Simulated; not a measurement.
Runs of the program on KBr. Symmetry: Fm-3m, No. 225, cubic system. The conventional cell has a = 6.600 Å, b = 6.600 Å, c = 6.600 Å, α = 90.00°, β = 90.00°, γ = 90.00°. Around Br (site symmetry m-3m) lie 6 K at 3.30 Å. K (site symmetry m-3m) has 6 Br at 3.30 Å as nearest neighbours.

```tsv
task	level	cell	k mesh	cutoff (eV)	smearing	points for each segment of the path	driver	mesh quality	gap on the mesh (eV)	pressure (GPa)	relaxed volume (Å³/atom)
relaxation of cell and atoms	revPBE+D3(BJ)	relaxed	7 × 7 × 7	420	fermi-dirac 0.05 eV	-	-	not flagged	4.71	0.0	(b)
band structure	r2SCAN50	as given	4 × 4 × 4	500	fermi-dirac 0.05 eV	4	-	not flagged	8.25	-	-
single point	PBE	as given	4 × 4 × 4	420	fermi-dirac 0.05 eV	-	-	not flagged	4.44	0.7	-
relaxation of cell and atoms	PBE0	relaxed	4 × 4 × 4	420	fermi-dirac 0.05 eV	-	-	not flagged	6.24	-	(a)
relaxation of cell and atoms	HSE03	relaxed	4 × 4 × 4	420	fermi-dirac 0.05 eV	-	-	not flagged	5.29	-	37.02
relaxation of cell and atoms	RPBE	relaxed	7 × 7 × 7	420	fermi-dirac 0.05 eV	-	-	not flagged	4.40	0.0	41.43
band structure	HSE06+D4	as given	5 × 5 × 5	420	gaussian 0.1 eV	4	chain	not flagged	5.60	-	-
```

Alike in all rows: potentials or basis built-in PAW; no spin polarisation.

Problem. Estimate the missing entries.

Solution. (a) 36.95; (b) 36.16.

Caveats: the PAW data sets come from PBE, with cores solved anew for the run's functional, which leaves a small shift of forces and pressure (some runs); the plane-wave basis is chosen anew once the cell has moved, so the energies of steps on either side of that aren't comparable (some runs); the potentials were made for another functional, which shifts forces and pressure (some runs); the volume moved by over 15 % (some runs); odd divisions of the mesh miss points on the zone boundary, where band edges often lie, so the gap on the mesh can be too wide (some runs).

A k mesh can miss the band edges, and the runs leave out spin-orbit coupling on Br.

Not every run made on this cell is shown here.

Wall time of the runs with 2 atoms in the input: PBE single point, 0.54 s; RPBE cell relaxation, 2.1 s; revPBE+D3(BJ) cell relaxation, 2.3 s; HSE03 cell relaxation, 21 s; PBE0 cell relaxation, 27 s; r2SCAN50 band structure, 1.9 min; HSE06+D4 band structure, 2.9 min. They ran on 2 threads of various Arm Neoverse and Intel Xeon processors. Each time covers all that its run computed. The hosts were shared with other jobs. The program was a development build.
